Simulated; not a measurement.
# Ni (Fm-3m): a series of runs, part 2 of 4

## Step 3: Phonons, r2SCAN+D4, collinear spin, random start

Input file input.yaml:

```yaml
crystal:
  lattice:
    - [0.0, 1.737572933, 1.737572933]
    - [1.737572933, 0.0, 1.737572933]
    - [1.737572933, 1.737572933, 0.0]
  atoms:
    - { symbol: Ni, position_ang: [0.0, 0.0, 0.0], spin: 0.59 }
kpoints:
  mp_grid: { grid: [10, 10, 10] }
scf:
  occupations: { method: cold, width: 0.01 }
hamiltonian:
  xc: r2scan
  dispersion: d4
  pseudopotentials:
    kind: all_electron
    lapw: { basis_error: 0.03, small_component_spin: dirac_moment }
magnetization:
  spin_polarized: true
output: {}
phonons:
  method: fd
  supercell: [2, 2, 2]
  qpath:
    path:
      - [0.0, 0.0, 0.0]
      - [0.5, 0.0, 0.5]
      - [0.5, 0.25, 0.75]
      - [0.375, 0.375, 0.75]
      - [0.0, 0.0, 0.0]
      - [0.5, 0.5, 0.5]
    npoints: 8
```

Potentials or basis: all-electron LAPW, Dirac moment of small components.

On the command line:

```
> dft run input.yaml --threads 2 --pin off --max-ram 5120MiB --backend cpu --events-out ev --progress --plain --runs-dir out
```

Standard output:

```text
Warning: RAYON_NUM_THREADS=2 ignored (pool sized by the plan → 2); use --threads N
LAPW: plane waves up to 7.691 Å⁻¹, error target 3.0e-2 eV per atom; small_component_spin dirac_moment; Ni in spheres of 1.192 Å, 18 of its electrons in bands, Dirac shells [] (how accurate: hamiltonian.pseudopotentials.lapw.basis_error, Limitations)
Engine: dft, x86_64-unknown-linux-gnu
Pseudopotentials: kind: all_electron
Pseudopotential: Ni, LAPW, valence charge 18, lapw/all_electron/scalar/gaussian/Ni, Koelling and Harmon's equation, gaussian nucleus
Functional definition: r2SCAN
  parameter k0 = 0.174
  parameter k1 = 0.065
  parameter a1 = 4.9479
  exchange = r2scan_x(k0 = k0, k1 = k1, a1 = a1)
  correlation = r2scan_c
Crystal: 1 atoms, lattice volume = 10.492 Å³
Basis set: ecut = 225.33886772428014 eV, 65 PW (Γ), exchange–correlation at level 3
Bands: 14, of which v1, the nominal top of the filled ones, is band 9 counted from 1 (8 counted from 0)
[... 132 lines left out ...]
  Σ components = -331118.776469   (vs F -331118.776469, Δ=0.00e0)
  Basis errors (estimates in eV, not in F): energy 1.0e-2 per atom: plane waves 8.3e-3 (4.5e-3 summed), levels above the bands 0.0e0, relativity 3.9e-7, radial functions 1.7e-3, core shells 5.5e-9; eigenvalues (radial functions only) 1.5e-4; not estimated: angular momenta, meshes, grids; target (lapw.basis_error) 3.0e-2; muffin-tin radii Ni 1.192 Å
--- Forces (eV/Å), atoms counted from 1 ---
  atom   1  Ni     0.00000000     0.00000000     0.00000000
  atom   2  Ni     0.00000000     0.00000000     0.00000000
  atom   3  Ni     0.00000000     0.00000000     0.00000000
  atom   4  Ni     0.00000000    -0.00000000     0.00000000
  atom   5  Ni     0.00000000    -0.00000000    -0.00000000
  atom   6  Ni     0.00000000     0.00000000    -0.00000000
  atom   7  Ni     0.00000000    -0.00000000    -0.00000000
  atom   8  Ni     0.00000000    -0.00000000     0.00000000
  max |Σ_I F_I| component: 6.06e-30 eV/Å
--- Band table (eV; the first three rows and the last of 20) ---
  k-point 0 ↑: bands = ["-88.7646", "-88.7249", "-88.7249", "-88.7249", "-88.7249", "-88.7119", "-88.7119", "-88.7119", "-47.7626", "-47.7626", "-47.7626", "-47.7626", "-47.7490", "-47.7490", "-47.7490", "-47.6051", "-47.6051", "-47.6051", "-47.6051", "-47.6051", "-47.6051", "-47.5473", "-47.5473", "-47.5473", "-47.5473", "-47.5473", "-47.5473", "-47.5473", "-47.5473", "-47.5113", "-47.5113", "-47.5113", "9.2925", "13.5268", "13.5268", "13.5268", "13.5268", "13.7425", "13.7425", "13.7425", "14.1254", "14.1254", "14.1254", "16.0094", "16.0094", "16.0094", "16.0917", "16.0917", "16.0917", "16.0917", "16.0917", "16.0917", "16.0917", "16.0917", "17.3846", "17.3846", "18.0143", "18.0143", "18.0143", "18.0143", "18.0143", "18.0143", "18.0143", "18.0143", "18.0936", "18.0936", "18.0936", "18.0936", "18.0936", "18.0936", "18.1422", "18.1422", "18.1422", "18.4984", "18.4984", "18.4984", "18.4984", "21.4809", "21.4809", "21.4809", "24.9252", "24.9252", "24.9252", "24.9252", "28.7005", "28.7005", "28.7005", "34.6953", "34.6953", "34.6953", "34.6953", "34.6953", "34.6953", "39.4853", "39.4853", "39.4853", "42.1146", "42.1146", "42.1146", "42.1146", "43.6391", "43.7719", "43.7719", "43.7719", "45.1967", "45.1967", "45.1967", "45.1967", "45.1967", "45.1967", "45.1967", "45.1967"]
  k-point 1 ↑: bands = ["-88.7608", "-88.7287", "-88.7237", "-88.7237", "-88.7237", "-88.7132", "-88.7132", "-88.7132", "-47.7524", "-47.7524", "-47.7524", "-47.7388", "-47.7374", "-47.7374", "-47.7374", "-47.6126", "-47.6126", "-47.6126", "-47.5996", "-47.5996", "-47.5996", "-47.5619", "-47.5619", "-47.5619", "-47.5529", "-47.5529", "-47.5529", "-47.5439", "-47.5439", "-47.5356", "-47.5148", "-47.5148", "9.7064", "13.3618", "13.7393", "13.7393", "13.7393", "13.9002", "13.9002", "13.9002", "14.2616", "14.2616", "14.2616", "15.9076", "15.9377", "15.9377", "15.9377", "16.0970", "16.0970", "16.1459", "16.1459", "16.2567", "16.2567", "16.2567", "16.8247", "16.8247", "16.8247", "17.1470", "17.3495", "17.3495", "17.5166", "17.5166", "17.5166", "17.8753", "17.8753", "17.8874", "17.8874", "17.8874", "18.0237", "18.0237", "18.0237", "18.1079", "18.1079", "18.1079", "19.7535", "19.7535", "19.7535", "21.5100", "21.5100", "21.5100", "25.3367", "25.3367", "25.3367", "27.1893", "29.7321", "29.7321", "29.7321", "32.5324", "32.5324", "32.5324", "35.3187", "35.3187", "35.3187", "40.2042", "40.2042", "40.2042", "40.6650", "40.6650", "40.6650", "41.9339", "42.4480", "42.6664", "42.6664", "42.6664", "43.4266", "43.4266", "43.4266", "45.2223", "45.2365", "45.2365", "45.5786", "45.5786"]
  k-point 2 ↑: bands = ["-88.7509", "-88.7386", "-88.7204", "-88.7204", "-88.7204", "-88.7164", "-88.7164", "-88.7164", "-47.7291", "-47.7291", "-47.7291", "-47.7189", "-47.7189", "-47.7189", "-47.6763", "-47.6203", "-47.6203", "-47.6203", "-47.5988", "-47.5964", "-47.5964", "-47.5964", "-47.5851", "-47.5851", "-47.5851", "-47.5673", "-47.5673", "-47.5673", "-47.5349", "-47.5349", "-47.5238", "-47.5238", "10.8742", "12.4266", "14.2030", "14.2030", "14.2030", "14.2509", "14.2509", "14.2509", "14.6660", "14.6660", "14.6660", "15.3975", "15.3975", "15.3975", "15.7133", "15.8422", "16.0330", "16.0330", "16.0330", "16.2533", "16.2533", "16.2544", "16.2544", "16.4678", "16.4678", "16.4678", "16.7124", "16.7124", "16.7124", "17.3311", "17.3311", "17.3311", "17.3450", "17.3450", "17.5631", "17.5631", "18.0489", "18.0489", "18.0489", "18.0808", "18.0808", "18.0808", "20.8517", "20.8517", "20.8517", "21.3815", "21.3815", "21.3815", "26.7538", "26.7538", "26.7538", "29.2331", "29.2331", "29.2331", "31.6305", "32.5868", "32.5868", "32.5868", "36.2626", "36.2626", "36.2626", "36.8093", "37.0496", "37.0496", "37.0496", "39.5976", "39.5976", "39.5976", "41.5324", "41.5324", "41.5324", "42.3042", "42.3042", "42.3042", "43.3132", "44.2840", "45.5214", "45.5214", "46.1977", "46.1977"]
  k-point 9 ↓: bands = ["-87.3915", "-87.3801", "-87.3801", "-87.3758", "-87.3643", "-87.3643", "-87.3617", "-87.3600", "-46.3896", "-46.3896", "-46.3838", "-46.3681", "-46.3600", "-46.3571", "-46.3571", "-46.3536", "-46.3217", "-46.3154", "-46.3154", "-46.2988", "-46.2620", "-46.2592", "-46.2579", "-46.2483", "-46.2483", "-46.2417", "-46.2417", "-46.2362", "-46.2253", "-46.2143", "-46.2143", "-46.2029", "11.6203", "13.1975", "13.1975", "13.5411", "15.1291", "15.2822", "15.3862", "15.3862", "15.8237", "15.8863", "15.8863", "15.9972", "16.0424", "16.3668", "16.3668", "16.5702", "16.5792", "16.6360", "16.6360", "16.8691", "16.9572", "16.9572", "17.0456", "17.3091", "17.7330", "17.7330", "17.8388", "17.8388", "17.9071", "18.0441", "18.0817", "18.1621", "18.3033", "18.5666", "18.5666", "18.7128", "18.7818", "19.1497", "19.1497", "19.3852", "19.3991", "19.5178", "19.5178", "19.5339", "22.7011", "22.7011", "23.1569", "25.5058", "26.6004", "27.7449", "27.7449", "29.6594", "30.2030", "31.4642", "32.6715", "32.6715", "32.7862", "32.7862", "33.6973", "34.9319", "35.4319", "35.5328", "37.2040", "37.2040", "37.4136", "37.4270", "37.4270", "38.2626", "38.3062", "41.9788", "41.9788", "44.0287", "44.3637", "45.1956", "45.7722", "46.2874", "46.2874", "46.4147", "46.4147", "48.2077"]
--- Phonons: 1 displaced member + reference (amplitude 0.005 Å, Σ member SCF iterations 17) ---
  symmetry images taken by strict's conditions (phonons.symmetry_images: auto; settled by no image being taken that strict refuses)
  ASR residual: 2.756e-4 → 0.000e0 eV/Å²; symmetrization residual: 8.882e-15 eV/Å²
  pairwise dispersion correction: d4 (s6 = 1.0, s8 = 0.6018749, s9 = 1.0, a1 = 0.51559235, a2_bohr = 5.77342911), with the weights of each atom's references fixed at the reference crystal's, and the forces and stress that the weights' published response gives there kept as a pressure on the atom's counted neighbours (hamiltonian.dispersion)
  largest component of a force at the reference: 9.5e-31 eV/Å
  ASR residual per site (eV/Å²): 2.76e-4
  Γ frequencies (cm⁻¹): 0.00 0.00 0.00
  density of states and harmonic sums: on the 30×30×30 q-mesh, interpolated from the force constants of a 2×2×2 supercell (no non-analytic term)
  largest difference from the sums on the solved wave vectors: F 5.64e-2 eV, S 8.87e-5 and C_V 3.23e-5 eV/K
  zero-point energy: 0.039399 eV/cell   skipped modes (ω ≤ 0): 3   left out of the sums: 3.70e-5 of the cell's modes: C_V's classical limit lies that fraction below 3 k_B per atom; for a crystal, a wire or a layer, F and S can be off by more, and a phonons.interpolated_qmesh denser along its periods is the remedy for the sampling
```

phbands.tsv:

```text
# q_distance	omega_0_inv_cm	omega_1_inv_cm	omega_2_inv_cm	omega_0_thz	omega_1_thz	omega_2_thz
# format = dft-phbands/1
# fixed_weight_pressure_dispersion = d4
# dispersion_damping = {"method":"d4","s6":1.0,"s8":0.6018749,"s9":1.0,"a1":0.51559235,"a2_bohr":5.77342911}
# lo_to_splitting: not included (the non-analytic LO-TO correction is not applied to the interpolated dynamical matrix; polar crystals: no LO-TO splitting at GAMMA, and LO and other optical branches, acoustic branches and sound speeds, and with them the density of states and the thermodynamics, can be off between the wave vectors that the force constants were sampled on, most near GAMMA; a larger extent of the force constants narrows that region and is not shown to mend the acoustic slopes)
0.000000	0.000000	0.000000	0.000000	0.000000	0.000000	0.000000
0.226004	47.246320	47.246320	55.411787	1.416409	1.416409	1.661204
0.452009	92.232429	92.232429	108.315328	2.765059	2.765059	3.247212
0.678013	132.928965	132.928965	156.422836	3.985110	3.985110	4.689439
0.904017	167.715820	167.715820	197.840250	5.027994	5.027994	5.931101
1.130022	195.468329	195.468329	231.158409	5.859993	5.859993	6.929955
[... 33 lines left out ...]
6.639079	159.831597	159.831597	303.583361	4.791631	4.791631	9.101200
6.834804	162.962883	162.962883	309.530910	4.885504	4.885504	9.279503
```

phdos.tsv:

```text
# omega_inv_cm	omega_thz	g_bin_mean(omega)[modes/inv_cm]
# format = dft-phdos/2
# interpolated_qmesh = 30 30 30
# force_constants_supercell = 2 2 2
# fixed_weight_pressure_dispersion = d4
# dispersion_damping = {"method":"d4","s6":1.0,"s8":0.6018749,"s9":1.0,"a1":0.51559235,"a2_bohr":5.77342911}
# lo_to_splitting: not included (the non-analytic LO-TO correction is not applied to the interpolated dynamical matrix; polar crystals: no LO-TO splitting at GAMMA, and LO and other optical branches, acoustic branches and sound speeds, and with them the density of states and the thermodynamics, can be off between the wave vectors that the force constants were sampled on, most near GAMMA; a larger extent of the force constants narrows that region and is not shown to mend the acoustic slopes)
# g_bin_mean(omega): the modes in a bin one row spacing wide, centred on omega, divided by that spacing. A flat band (one whose frequency is the same at every q-point) is counted whole in the row whose bin holds it (on the edge of two bins, in the lower row). The modes of the run's own cell are the sum of g_bin_mean times the row spacing in inv_cm (a plain sum, not the trapezoid rule); for a one-atom cell on a GAMMA-only q-mesh every row is zero, so that sum is 0, not 3
0.000000	0.000000	2.158211e-9
0.619062	0.018559	5.611348e-8
1.238124	0.037118	2.115047e-7
1.857185	0.055677	4.704900e-7
2.476247	0.074236	8.330694e-7
3.095309	0.092795	1.299243e-6
[... 493 lines left out ...]
308.911849	9.260944	1.013095e-3
309.530910	9.279503	4.347943e-5
```

Wall time 7.2 min (2 threads of Intel Xeon Platinum 8488C (Sapphire Rapids), shared host); peak memory 1.2 GiB.

The run converged, but some of its settings lie outside the range that counts as converged (typed here: hamiltonian.pseudopotentials.lapw.basis_error = 0.03), so its numbers aren't taken as properties of the crystal.

Caveat: the program listed the state as in doubt.

[end of part 2 of 4]
